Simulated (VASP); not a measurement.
Here is a VASP 6.6.1 calculation.

File INCAR:

```
SYSTEM = BP
  PREC = Accurate
  ENCUT = 520
  EDIFF = 1E-6
  ISMEAR = 0
  SIGMA = 0.02
  LREAL = .False.
  LASPH = .True.
  NELM = 60
  ALGO = Fast
  ISIF = 2
  LWAVE = .False.
  LCHARG = .False.
  GGA = PS
  NBANDS = 11
```

Contents of KPOINTS:

```
regular mesh
0
Gamma
  9 6 16
  0 0 0
```

File POSCAR:

```
BP
1.0
    3.0806203107      0.0000000000      0.0000040066
    0.0000000000      4.3566550238      0.0000307861
    1.5403123278     -2.1783157084      1.6173748614
B P
1 1
Direct
    0.0000007367      0.0028467782     -0.0000005137
    0.4999992633      0.7471532218      0.0000005137
```

Potentials or basis: VASP PAW PBE potentials, release 64 (B, P).

Launch:

```bash
$ cat potpaw_PBE.64/B/POTCAR potpaw_PBE.64/P/POTCAR > POTCAR
$ mpirun -np 1 vasp_std > vasp.out
```

Question: Estimate the pressure.

Answer: 12.0 GPa.

Question: What does it give for the band gap on the k mesh?

Answer: 0.28 eV, indirect (least direct gap 2.94 eV).

Stress tensor (GPa, compression positive):
```
19.84  0.00  0.00
 0.00 15.97  0.00
 0.00  0.00  0.07
```

Caveat: the PAW data sets were made with another functional, which shifts forces and pressure a little; an odd mesh through Γ misses points on the zone boundary, where band edges often lie.

The PBEsol single point behind this (2 atoms in its input) took 42 s on one MPI rank of Intel Xeon 6975P-C (Granite Rapids). The host was shared with other jobs.
